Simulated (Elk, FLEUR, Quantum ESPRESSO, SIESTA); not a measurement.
TePb: 4 runs at one level of theory

```
CELL_PARAMETERS angstrom
0.00000 3.23100 3.23100
3.23100 0.00000 3.23100
3.23100 3.23100 0.00000
ATOMIC_POSITIONS crystal
Pb 0.00000 0.00000 0.00000
Te 0.50000 0.50000 0.50000
```

Alike in all runs: task equation of state; functional LDA; k mesh 7 × 7 × 7; occupations fermi-dirac, width 0.05 eV; no spin polarisation; no spin-orbit coupling. LDA stands for any of its common fits.

```json
{"program and potentials": "SIESTA, files PseudoDojo sr-lda-0.4.1-standard, DZP (energy shift 0.003 Ry; two zetas on semicore shells)", "plane-wave cutoff (eV)": "-", "notes": "atomic basis", "equilibrium volume (Å³/atom)": "32.81", "bulk modulus (GPa)": "49.7"}
{"program and potentials": "Quantum ESPRESSO, PseudoDojo 0.4.1 SR LDA standard", "plane-wave cutoff (eV)": "1088", "notes": "-", "equilibrium volume (Å³/atom)": "32.45", "bulk modulus (GPa)": "48.8"}
{"program and potentials": "Elk, all-electron APW+lo, large basis", "plane-wave cutoff (eV)": "-", "notes": "-", "equilibrium volume (Å³/atom)": "32.48", "bulk modulus (GPa)": "48.2"}
{"program and potentials": "FLEUR, all-electron, FLAPW", "plane-wave cutoff (eV)": "-", "notes": "-", "equilibrium volume (Å³/atom)": "32.45", "bulk modulus (GPa)": "48.8"}
```

The equilibrium volume spans 32.45 (FLEUR, all-electron, FLAPW) to 32.81 Å³/atom (SIESTA, files PseudoDojo sr-lda-0.4.1-standard, DZP (energy shift 0.003 Ry; two zetas on semicore shells)), with all-electron results at 32.45 to 32.48. The bulk modulus spans 48.2 (Elk, all-electron APW+lo, large basis) to 49.7 GPa (SIESTA, files PseudoDojo sr-lda-0.4.1-standard, DZP (energy shift 0.003 Ry; two zetas on semicore shells)), with all-electron results at 48.2 to 48.8. Rows in atomic bases carry the error of their basis and grid, which can be large.

The functional is the same throughout but for its coding, so the spread measures potentials, basis and numerics; runs on potential files found faulty are left out.

The plane-wave pseudopotential run reproduces the all-electron volume and bulk modulus to within the difference between the two all-electron codes, so the frozen cores and pseudisation cost almost nothing for these properties. The SIESTA row stands apart, with the largest volume and also the highest bulk modulus. This breaks the usual rule that a more expanded lattice is softer. Since it uses the same potential family as the plane-wave run, the limited flexibility of its orbitals is the probable cause: a basis that adapts poorly to compression can both shift the energy minimum and steepen the curve around it.

PbTe is a soft rocksalt solid, held together by polar p–p bonding, with the filled Pb 6s shell contributing antibonding character near the valence-band top. LDA typically overbinds such compounds, giving too small a volume and too stiff a lattice relative to experiment, and agreement between codes cannot reveal this shared error. Nor does it test the effect of spin-orbit coupling, which is strong in the Pb 6p states and matters far more for the band gap than for the volume.

Wall time with 2 atoms in the input: LDA equation of state in Quantum ESPRESSO, 3.1 min on one thread of Intel Xeon Platinum 8375C (Ice Lake). The hosts were shared with other jobs. The version of Quantum ESPRESSO was 7.5.
